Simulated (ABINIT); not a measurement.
# HgS (Fm-3m) in ABINIT: further runs

Aim: see how the results for HgS move with the level of theory and the settings. Levels: PBE, LDA, PBEsol. Tasks: single point.

Program: ABINIT 10.8.3 (patched build). These are calculated values, not measurements. Logs are shortened: lines on timing, memory, paths and dates and some standing lists are left out, and cuts for length are marked. The log counts tension as positive stress, the text compression.

### Step 1. The crystal as given

Symmetry: Fm-3m, No. 225, cubic system. Conventional cell: a = 5.582 Å, b = 5.582 Å, c = 5.582 Å, α = 90.00°, β = 90.00°, γ = 90.00°. Hg (site symmetry m-3m) is surrounded by 6 S at 2.79 Å. S (site symmetry m-3m) is surrounded by 6 Hg at 2.79 Å.

Measurements of this composition are mostly on another form, of space group No. 152.

### Step 2. Single point, PBE

The input, run.abi:

```
pp_dirpath "./"
pseudos "Hg.upf, S.upf"

acell 3*1.0 Angstrom
rprim
     0.0000000000     2.7907650000     2.7907650000
     2.7907650000     0.0000000000     2.7907650000
     2.7907650000     2.7907650000     0.0000000000
ntypat 2
znucl 80 16
natom 2
typat 1 2
xcart
     0.0000000000     0.0000000000     0.0000000000
     2.7907650000     2.7907650000     2.7907650000 Angstrom

ecut 897.975746 eV

kptopt 1
ngkpt 6 6 6
nshiftk 1
shiftk 0.0 0.0 0.0

ixc 11

nband 17
occopt 3
tsmear 0.05 eV

nstep 100
tolvrs 1.0e-10

iomode 3
prtwf 0
prtden 0
prteig 0
prtebands 0
prtvol 2
```

Potentials or basis: PseudoDojo NC SR PBE v0.4.1 standard.

On the command line:

```bash
abinit run.abi > log 2>&1
```

run.abo:

```text
.Version 10.8.3 of ABINIT
 Symmetries : space group Fm -3 m (#225); Bravais cF (face-center cubic)
================================================================================
 Values of the parameters that define the memory need of the present run
     intxc =       0    ionmov =       0      iscf =       7    lmnmax =       7
     lnmax =       7     mgfft =      40  mpssoang =       4    mqgrid =    3001
     natom =       2  nloc_mem =       1    nspden =       1   nspinor =       1
    nsppol =       1      nsym =      48    n1xccc =    2501    ntypat =       2
    occopt =       3   xclevel =       2
       mpw =        2671          nfft =       64000          nkpt =          16
================================================================================
================================================================================

--------------------------------------------------------------------------------
------------- Echo of variables that govern the present computation ------------
--------------------------------------------------------------------------------
 -outvars: echo values of preprocessed input variables --------
            acell      1.8897261259E+00  1.8897261259E+00  1.8897261259E+00 Bohr
              amu      2.00590000E+02  3.20660000E+01
             ecut      3.30000000E+01 Hartree
              ixc          11
         kptrlatt        6    0    0      0    6    0      0    0    6
          kptrlen      4.47495202E+01
            natom           2
            nband          17
            ngfft          40      40      40
             nkpt          16
            nstep         100
             nsym          48
           ntypat           2
           occopt           3
           prtden           0
        prtebands           0
           prteig           0
           prtvol           2
            prtwf           0
            rprim      0.0000000000E+00  2.7907650000E+00  2.7907650000E+00
                       2.7907650000E+00  0.0000000000E+00  2.7907650000E+00
                       2.7907650000E+00  2.7907650000E+00  0.0000000000E+00
          spgroup         225
           tolvrs      1.00000000E-10
           tsmear      1.83746611E-03 Hartree
            typat      1  2
           xangst      0.0000000000E+00  0.0000000000E+00  0.0000000000E+00
                       2.7907650000E+00  2.7907650000E+00  2.7907650000E+00
            xcart      0.0000000000E+00  0.0000000000E+00  0.0000000000E+00
                       5.2737815318E+00  5.2737815318E+00  5.2737815318E+00
             xred      0.0000000000E+00  0.0000000000E+00  0.0000000000E+00
                       5.0000000000E-01  5.0000000000E-01  5.0000000000E-01
            znucl       80.00000   16.00000

================================================================================

 chkinp: Checking input parameters for consistency.

================================================================================
== DATASET  1 ==================================================================

--- !DatasetInfo
iteration_state: {dtset: 1, }
dimensions: {natom: 2, nkpt: 16, mband: 17, nsppol: 1, nspinor: 1, nspden: 1, mpw: 2671, }
cutoff_energies: {ecut:  33.0, pawecutdg:  -1.0, }
electrons: {nelect:   2.60000000E+01, charge:   0.00000000E+00, occopt:   3.00000000E+00, tsmear:   1.83746611E-03, }
meta: {optdriver: 0, ionmov: 0, optcell: 0, iscf: 7, paral_kgb: 0, }
...

 Exchange-correlation functional for the present dataset will be:
  GGA: Perdew-Burke-Ernzerhof functional - ixc=11
  J.P.Perdew, K.Burke, M.Ernzerhof, PRL 77, 3865 (1996)

 Real(R)+Recip(G) space primitive vectors, cartesian coordinates (Bohr,Bohr^-1):
 R(1)=  0.0000000  5.2737815  5.2737815  G(1)= -0.0948086  0.0948086  0.0948086
 R(2)=  5.2737815  0.0000000  5.2737815  G(2)=  0.0948086 -0.0948086  0.0948086
 R(3)=  5.2737815  5.2737815  0.0000000  G(3)=  0.0948086  0.0948086 -0.0948086
 Unit cell volume ucvol=  2.9335696E+02 bohr^3
 Angles (23,13,12)=  6.00000000E+01  6.00000000E+01  6.00000000E+01 degrees
[... 87 lines left out ...]
  2.45E-16 2.57E-16 4.31E-16 3.28E-16 3.28E-16 2.45E-16 6.64E-15 5.95E-12
  1.15E-11
   0.3333  0.0000  0.0000    1  1.08445E-15 kpt; spin; max resid(k); each band:
  1.55E-16 1.13E-16 1.64E-16 1.64E-16 6.75E-17 1.04E-15 7.96E-16 7.95E-16
  7.03E-17 7.80E-17 1.08E-15 7.64E-16 7.63E-16 3.27E-16 4.37E-16 3.06E-16
  2.95E-16
   0.5000  0.0000  0.0000    1  1.20417E-15 kpt; spin; max resid(k); each band:
  1.67E-16 1.13E-16 1.65E-16 1.65E-16 2.32E-17 1.20E-15 9.66E-16 9.65E-16
  1.13E-17 1.13E-17 1.03E-15 9.54E-16 9.54E-16 1.31E-16 4.98E-16 1.81E-16
  1.77E-16
   0.1667  0.1667  0.0000    1  1.08372E-07 kpt; spin; max resid(k); each band:
[... 32 lines left out ...]
  1.46E-16 1.34E-16 1.14E-16 1.50E-16 4.07E-16 9.24E-16 3.52E-17 9.77E-18
  1.08E-17 3.85E-16 8.03E-17 6.23E-17 8.57E-17 1.90E-16 1.10E-15 3.63E-12
  1.29E-13
   0.5000  0.3333  0.1667    1  2.04097E-13 kpt; spin; max resid(k); each band:
  1.55E-16 1.31E-16 7.94E-17 1.84E-16 2.06E-16 1.15E-15 8.40E-16 6.85E-16
  9.27E-17 1.32E-16 9.59E-16 5.06E-16 8.50E-16 4.17E-16 2.22E-16 3.20E-15
  2.04E-13
  -0.3333  0.3333  0.1667    1  1.98020E-15 kpt; spin; max resid(k); each band:
  1.56E-16 1.05E-16 1.03E-16 1.79E-16 2.64E-16 1.09E-15 8.26E-16 7.09E-16
  4.28E-17 4.42E-16 9.87E-16 8.06E-16 7.10E-16 5.60E-16 2.49E-16 1.33E-15
  1.98E-15
  -0.3333  0.5000  0.1667    1  1.10348E-15 kpt; spin; max resid(k); each band:
  1.51E-16 1.10E-16 7.31E-17 1.87E-16 3.54E-16 8.00E-16 7.63E-16 5.65E-16
  9.63E-18 3.73E-16 5.77E-16 6.06E-16 3.88E-16 4.71E-16 7.55E-16 3.35E-16
  1.10E-15
 reduced coordinates (array xred) for    2 atoms
       0.000000000000      0.000000000000      0.000000000000
       0.500000000000      0.500000000000      0.500000000000
 rms dE/dt=  0.0000E+00; max dE/dt=  0.0000E+00; dE/dt below (all hartree)
    1       0.000000000000      0.000000000000      0.000000000000
    2       0.000000000000      0.000000000000      0.000000000000

 cartesian coordinates (angstrom) at end:
    1      0.00000000000000     0.00000000000000     0.00000000000000
    2      2.79076500000000     2.79076500000000     2.79076500000000

 cartesian forces (hartree/bohr) at end:
    1     -0.00000000000000    -0.00000000000000    -0.00000000000000
    2     -0.00000000000000    -0.00000000000000    -0.00000000000000
 frms,max,avg= 0.0000000E+00 0.0000000E+00   0.000E+00  0.000E+00  0.000E+00 h/b

 cartesian forces (eV/Angstrom) at end:
    1     -0.00000000000000    -0.00000000000000    -0.00000000000000
    2     -0.00000000000000    -0.00000000000000    -0.00000000000000
 frms,max,avg= 0.0000000E+00 0.0000000E+00   0.000E+00  0.000E+00  0.000E+00 e/A
 length scales=  1.889726125908  1.889726125908  1.889726125908 bohr
              =  1.000000000000  1.000000000000  1.000000000000 angstroms
 Fermi (or HOMO) energy (hartree) =   0.24612   Average Vxc (hartree)=  -0.39442
 Eigenvalues (hartree) for nkpt=  16  k points:
 kpt#   1, nband= 17, wtk=  0.00463, kpt=  0.0000  0.0000  0.0000 (reduced coord)
  -3.95857   -2.05976   -2.05976   -2.05976   -0.23955    0.01578    0.01578    0.01578
   0.01605    0.01605    0.19830    0.19830    0.19830    0.21009    0.59366    0.59366
   0.59366
      occupation numbers for kpt#   1
   2.00000    2.00000    2.00000    2.00000    2.00000    2.00000    2.00000    2.00000
   2.00000    2.00000    2.00000    2.00000    2.00000    2.00000    0.00000    0.00000
   0.00000
 kpt#   2, nband= 17, wtk=  0.03704, kpt=  0.1667  0.0000  0.0000 (reduced coord)
  -3.95857   -2.05978   -2.05976   -2.05976   -0.23109    0.01019    0.01019    0.01302
   0.01865    0.01865    0.12591    0.20996    0.20996    0.28670    0.50952    0.55012
   0.55012
      occupation numbers for kpt#   2
   2.00000    2.00000    2.00000    2.00000    2.00000    2.00000    2.00000    2.00000
   2.00000    2.00000    2.00000    2.00000    2.00000    0.00000    0.00000    0.00000
   0.00000
 kpt#   3, nband= 17, wtk=  0.03704, kpt=  0.3333  0.0000  0.0000 (reduced coord)
[... 96 lines left out ...]
  -3.95857   -2.05981   -2.05979   -2.05978   -0.19980   -0.00102    0.00920    0.01151
   0.02911    0.03404    0.07935    0.15372    0.17767    0.32878    0.44045    0.51632
   0.51810
      occupation numbers for kpt#  15
   2.00000    2.00000    2.00000    2.00000    2.00000    2.00000    2.00000    2.00000
   2.00000    2.00000    2.00000    2.00000    2.00000    0.00000    0.00000    0.00000
   0.00000
 kpt#  16, nband= 17, wtk=  0.05556, kpt= -0.3333  0.5000  0.1667 (reduced coord)
  -3.95857   -2.05981   -2.05979   -2.05979   -0.20170    0.00793    0.00945    0.02008
   0.03142    0.04693    0.10742    0.11510    0.14032    0.28503    0.49644    0.51676
   0.53798
      occupation numbers for kpt#  16
   2.00000    2.00000    2.00000    2.00000    2.00000    2.00000    2.00000    2.00000
   2.00000    2.00000    2.00000    2.00000    2.00000    0.00000    0.00000    0.00000
   0.00000
 Total charge density [el/Bohr^3]
)     Maximum=    1.7721E+00  at reduced coord.    0.0750    0.9250    0.9500
)Next maximum=    1.7721E+00  at reduced coord.    0.0500    0.9250    0.9500
)     Minimum=    1.1600E-03  at reduced coord.    0.5000    0.5000    0.5000
)Next minimum=    3.5634E-03  at reduced coord.    0.2500    0.2500    0.2500
   Integrated=    2.6000E+01

--- !EnergyTerms
iteration_state     : {dtset: 1, }
comment             : Components of total free energy in Hartree
kinetic             :  5.15277037794393E+01
hartree             :  4.68979180505342E+01
xc                  : -3.07583378819115E+01
Ewald energy        : -1.07159148661147E+02
psp_core            :  3.50022831562391E+00
local_psp           : -1.49278710670647E+02
non_local_psp       :  7.61736459702169E+00
internal            : -1.77652982471087E+02
'-kT*entropy'       : -5.10855748917524E-04
total_energy        : -1.77653493326836E+02
total_energy_eV     : -4.83419782486434E+03
band_energy         : -1.96124888138710E+01
...

 Cartesian components of stress tensor (hartree/bohr^3)
  sigma(1 1)=  1.35227153E-05  sigma(3 2)=  0.00000000E+00
  sigma(2 2)=  1.35227153E-05  sigma(3 1)=  0.00000000E+00
  sigma(3 3)=  1.35227153E-05  sigma(2 1)=  0.00000000E+00

-Cartesian components of stress tensor (GPa)         [Pressure= -3.9785E-01 GPa]
- sigma(1 1)=  3.97852021E-01  sigma(3 2)=  0.00000000E+00
- sigma(2 2)=  3.97852021E-01  sigma(3 1)=  0.00000000E+00
- sigma(3 3)=  3.97852021E-01  sigma(2 1)=  0.00000000E+00

== END DATASET(S) ==============================================================
================================================================================

 -outvars: echo values of variables after computation  --------
            acell      1.8897261259E+00  1.8897261259E+00  1.8897261259E+00 Bohr
           etotal     -1.7765349333E+02
            fcart     -0.0000000000E+00 -0.0000000000E+00 -0.0000000000E+00
                      -0.0000000000E+00 -0.0000000000E+00 -0.0000000000E+00
            rprim      0.0000000000E+00  2.7907650000E+00  2.7907650000E+00
                       2.7907650000E+00  0.0000000000E+00  2.7907650000E+00
                       2.7907650000E+00  2.7907650000E+00  0.0000000000E+00
           strten      1.3522715330E-05  1.3522715330E-05  1.3522715330E-05
                       0.0000000000E+00  0.0000000000E+00  0.0000000000E+00
           xangst      0.0000000000E+00  0.0000000000E+00  0.0000000000E+00
                       2.7907650000E+00  2.7907650000E+00  2.7907650000E+00
             xred      0.0000000000E+00  0.0000000000E+00  0.0000000000E+00
                       5.0000000000E-01  5.0000000000E-01  5.0000000000E-01
 Calculation completed.
```

It took 25 s on 1 thread of Arm Neoverse V1, shared host; peak memory 0.08 GiB.

What came out:

```
Free energy                                           : -4834.1978 eV
Pressure                                              : -0.4 GPa
Band gap on the k mesh                                : none (metal or under the smearing width)
Valence electrons inside the program's atomic spheres : Hg 16.53; S 3.83
```

Levels at points of the mesh, in eV from the Fermi level:
```
           k point  band 10  band 11  band 12  band 13  band 14  band 15  band 16  band 17
(0.00, 0.00, 0.00)    -6.26    -1.30    -1.30    -1.30    -0.98     9.46     9.46     9.46
(0.50, 0.00, 0.00)    -5.95    -4.92     0.04     0.04     3.09     4.62     5.51     5.51
(0.50, 0.50, 0.00)    -5.27    -4.39    -2.52    -2.52    -1.74     6.60     8.88    10.42
```

The run has no spin-orbit coupling, so splittings on Hg are missing.

[end of part 1 of 2]
